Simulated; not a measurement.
# One structure, 3 elements: MoS2, MoSe2, Te2Mo

Plane-wave DFT with scalar-relativistic PAW potentials, cutoff 420 eV, Γ-centred meshes chosen by cell and gap, Gaussian smearing with energies taken to zero width. Every cell was relaxed (cell and atoms) in a run of its own, within the symmetry of its start. Functional: PBEsol.

All members share space group R3m and the same sites; only the element on one set of sites changes (S, Se, Te). Members needn't be the stable form of their composition. Energies over the elements, where given, are against the elements' standard states in the same functional (H₂, N₂, O₂ and halogens uncorrected, Hg as a solid). The first member:

Space group R3m:H (No. 160). a = 3.143 Å, b = 3.143 Å, c = 18.855 Å, α = 90.00°, β = 90.00°, γ = 120.00°
```json
{"atom": "Mo", "site": "3a", "symmetry": "3m", "x": "0.0000", "y": "0.0000", "z": "0.0002"}
{"atom": "S", "site": "3a", "symmetry": "3m", "x": "0.3333", "y": "0.6667", "z": "0.2509"}
{"atom": "S", "site": "3a", "symmetry": "3m", "x": "0.6667", "y": "0.3333", "z": "0.0829"}
```

| compound | V (Å³/atom) | a (Å) | c (Å) | gap on mesh (eV) | energy over elements (eV/atom) |
| --- | --- | --- | --- | --- | --- |
| MoS2 | 17.92 | 3.143 | 18.855 | 1.01 | -0.971 |
| Te2Mo | 24.88 | 3.500 | 21.108 | 0.82 | -0.282 |

**Question.** Predict the member with Se.

**Answer.** V (Å³/atom) 20.31, a (Å) 3.272, c (Å) 19.715, gap on mesh (eV) 1.04, energy over elements (eV/atom) -0.716. Interpolating linearly in period between S and Te would give 21.40 Å³/atom (5.4 % too large) and a gap of 0.91 eV, with -0.627 eV/atom over the elements. Over the whole series the volume grows at each step down the group; the gap has no steady trend; binding against the elements weakens. Less electronegative, larger anions gain less from charge transfer and lattice energy, in line with the weaker binding.

Spin-orbit coupling is left out, which matters for the bands of heavy elements. An odd mesh misses points on the zone edge, so a gap read on it can be too wide. Each cell of MoS2, MoSe2, Te2Mo holds layers, and where no dispersion correction was added their binding is poorly described.

Time and hardware: 7 timed runs behind this took 0.53 s to 3.9 min of wall time each (median 6.6 s), on 1 to 8 threads of Arm Neoverse V2 or Intel Xeon Platinum 8259CL (Skylake/Cascade Lake), where recorded. Launch command of the longest: `dft run input.yaml --threads 1 --pin off --max-ram 2560MiB --backend cpu --events-out ev --progress --plain --runs-dir out`. Some hosts were shared with other jobs. The program was a development build.
